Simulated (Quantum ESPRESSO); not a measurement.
# BiAu2 (Maldonite) (Fd-3m) in Quantum ESPRESSO: settings compared, part 2 of 2

Quantum ESPRESSO 7.5. Earlier steps stand in the parts before.

### Step 4. Single point, LDA, 20.04 Å³/atom

pw.in reads:

```
&CONTROL
  calculation = 'scf'
  prefix = 'pwscf'
  outdir = './tmp'
  pseudo_dir = './pseudo'
  tstress = .true.
  disk_io = 'nowf'
/
&SYSTEM
  ibrav = 0
  nat = 6
  ntyp = 2
  ecutwfc = 70
  nbnd = 68
  occupations = 'smearing'
  smearing = 'fd'
  degauss = 0.00367493
/
&ELECTRONS
  conv_thr = 1.2d-09
  electron_maxstep = 120
  mixing_beta = 0.5
/
ATOMIC_SPECIES
Bi   208.9804 Bi.upf
Au   196.9666 Au.upf
CELL_PARAMETERS angstrom
   0.0000000000    3.9173312589    3.9173312589
   3.9173312589    0.0000000000    3.9173312589
   3.9173312589    3.9173312589    0.0000000000
ATOMIC_POSITIONS crystal
Bi     0.7500000000    0.7500000000    0.7500000000
Bi     0.5000000000    0.5000000000    0.5000000000
Au     0.1250000000    0.6250000000    0.1250000000
Au     0.1250000000    0.1250000000    0.6250000000
Au     0.6250000000    0.1250000000    0.1250000000
Au     0.1250000000    0.1250000000    0.1250000000
K_POINTS automatic
6 6 6 0 0 0
```

The run is started by

```console
$ OMP_NUM_THREADS=1 mpirun -n 2 pw.x -nk 2 -in pw.in > pw.out
```

It took 66 s on 2 MPI ranks of Arm Neoverse V2, shared host; peak memory 0.4 GiB.

It converged, with:

```yaml
Free_energy: -20519.2439 eV
Pressure: 2.1 GPa
Band_gap_on_the_k_mesh: none (metal or under the smearing width)
```

Caveat: spin-orbit coupling is left out, which moves the levels of the heavy elements.

### Step 5. Single point, LDA, 20.46 Å³/atom

pw.in, as its differences from that of step 4:

```diff
@@ -27,5 +27,5 @@
 CELL_PARAMETERS angstrom
-   0.0000000000    3.9173312589    3.9173312589
-   3.9173312589    0.0000000000    3.9173312589
-   3.9173312589    3.9173312589    0.0000000000
+   0.0000000000    3.9443481903    3.9443481903
+   3.9443481903    0.0000000000    3.9443481903
+   3.9443481903    3.9443481903    0.0000000000
 ATOMIC_POSITIONS crystal
```

The run is started by

```console
$ OMP_NUM_THREADS=1 mpirun -n 2 pw.x -nk 2 -in pw.in > pw.out
```

Wall time 67 s (2 MPI ranks of Arm Neoverse V2, shared host); peak memory 0.42 GiB.

The run converged. Its results:

* Free energy: -20519.2560 eV
* Pressure: -0.8 GPa
* Band gap on the k mesh: none (metal or under the smearing width)

Caveat: spin-orbit coupling is left out, which moves the levels of the heavy elements.

### Step 6. Single point, LDA, 20.87 Å³/atom

pw.in, as its differences from that of step 5:

```diff
@@ -27,5 +27,5 @@
 CELL_PARAMETERS angstrom
-   0.0000000000    3.9443481903    3.9443481903
-   3.9443481903    0.0000000000    3.9443481903
-   3.9443481903    3.9443481903    0.0000000000
+   0.0000000000    3.9710000000    3.9710000000
+   3.9710000000    0.0000000000    3.9710000000
+   3.9710000000    3.9710000000    0.0000000000
 ATOMIC_POSITIONS crystal
```

Potentials or basis: PseudoDojo 0.4.1 SR LDA standard.

The run is started by

```console
$ OMP_NUM_THREADS=1 mpirun -n 2 pw.x -nk 2 -in pw.in > pw.out
```

It took 67 s on 2 MPI ranks of Arm Neoverse V2, shared host; peak memory 0.42 GiB.

It converged, with:

```yaml
Free_energy: -20519.2262 eV
Pressure: -3.3 GPa
Band_gap_on_the_k_mesh: none (metal or under the smearing width)
```

Caveat: spin-orbit coupling is left out, which moves the levels of the heavy elements.

### Step 7. Single point, LDA, 21.29 Å³/atom

pw.in, as its differences from that of step 6:

```diff
@@ -27,5 +27,5 @@
 CELL_PARAMETERS angstrom
-   0.0000000000    3.9710000000    3.9710000000
-   3.9710000000    0.0000000000    3.9710000000
-   3.9710000000    3.9710000000    0.0000000000
+   0.0000000000    3.9972987797    3.9972987797
+   3.9972987797    0.0000000000    3.9972987797
+   3.9972987797    3.9972987797    0.0000000000
 ATOMIC_POSITIONS crystal
```

The run is started by

```console
$ OMP_NUM_THREADS=1 mpirun -n 2 pw.x -nk 2 -in pw.in > pw.out
```

Run time: 68 s. Hardware: 2 MPI ranks of Arm Neoverse V2, shared host; peak memory 0.42 GiB.

Results (log left out):

```
Free energy            : -20519.1595 eV
Pressure               : -5.5 GPa
Band gap on the k mesh : none (metal or under the smearing width)
```

Caveat: spin-orbit coupling is left out, which moves the levels of the heavy elements.

### Step 8. Single point, LDA, 21.71 Å³/atom

pw.in, as its differences from that of step 7:

```diff
@@ -27,5 +27,5 @@
 CELL_PARAMETERS angstrom
-   0.0000000000    3.9972987797    3.9972987797
-   3.9972987797    0.0000000000    3.9972987797
-   3.9972987797    3.9972987797    0.0000000000
+   0.0000000000    4.0232559926    4.0232559926
+   4.0232559926    0.0000000000    4.0232559926
+   4.0232559926    4.0232559926    0.0000000000
 ATOMIC_POSITIONS crystal
```

The run is started by

```console
$ OMP_NUM_THREADS=1 mpirun -n 2 pw.x -nk 2 -in pw.in > pw.out
```

It took 69 s on 2 MPI ranks of Arm Neoverse V2, shared host; peak memory 0.42 GiB.

It converged, with:

* Free energy: -20519.0606 eV
* Pressure: -7.4 GPa
* Band gap on the k mesh: none (metal or under the smearing width)

Caveat: spin-orbit coupling is left out, which moves the levels of the heavy elements.

### Step 9. Single point, LDA, 22.13 Å³/atom

pw.in, as its differences from that of step 8:

```diff
@@ -27,5 +27,5 @@
 CELL_PARAMETERS angstrom
-   0.0000000000    4.0232559926    4.0232559926
-   4.0232559926    0.0000000000    4.0232559926
-   4.0232559926    4.0232559926    0.0000000000
+   0.0000000000    4.0488825178    4.0488825178
+   4.0488825178    0.0000000000    4.0488825178
+   4.0488825178    4.0488825178    0.0000000000
 ATOMIC_POSITIONS crystal
```

Potentials or basis: PseudoDojo 0.4.1 SR LDA standard.

The run is started by

```console
$ OMP_NUM_THREADS=1 mpirun -n 2 pw.x -nk 2 -in pw.in > pw.out
```

Run time: 71 s. Hardware: 2 MPI ranks of Arm Neoverse V2, shared host; peak memory 0.44 GiB.

The run converged. Its results:

```
Free energy            : -20518.9333 eV
Pressure               : -9.1 GPa
Band gap on the k mesh : none (metal or under the smearing width)
```

Caveat: spin-orbit coupling is left out, which moves the levels of the heavy elements.

### Step 10. Equation of state, LDA

Potentials or basis: PseudoDojo 0.4.1 SR LDA standard.

No new run: the results of the series are fitted here.

Results:

| Quantity | Value |
| --- | --- |
| Equilibrium volume | 20.36 Å³/atom |
| Bulk modulus | 135 GPa |
| Pressure derivative of the bulk modulus | 5.3 |

Energy against volume, from the lowest point:
| volume (Å³/atom) | energy (meV/atom) |
| --- | --- |
| 19.620 | 12.01 |
| 20.038 | 2.03 |
| 20.455 | 0.00 |
| 20.873 | 4.97 |
| 21.290 | 16.08 |
| 21.708 | 32.57 |
| 22.125 | 53.78 |

Caveat: spin-orbit coupling is left out, which moves the levels of the heavy elements. LDA usually gives volumes a few per cent too small.
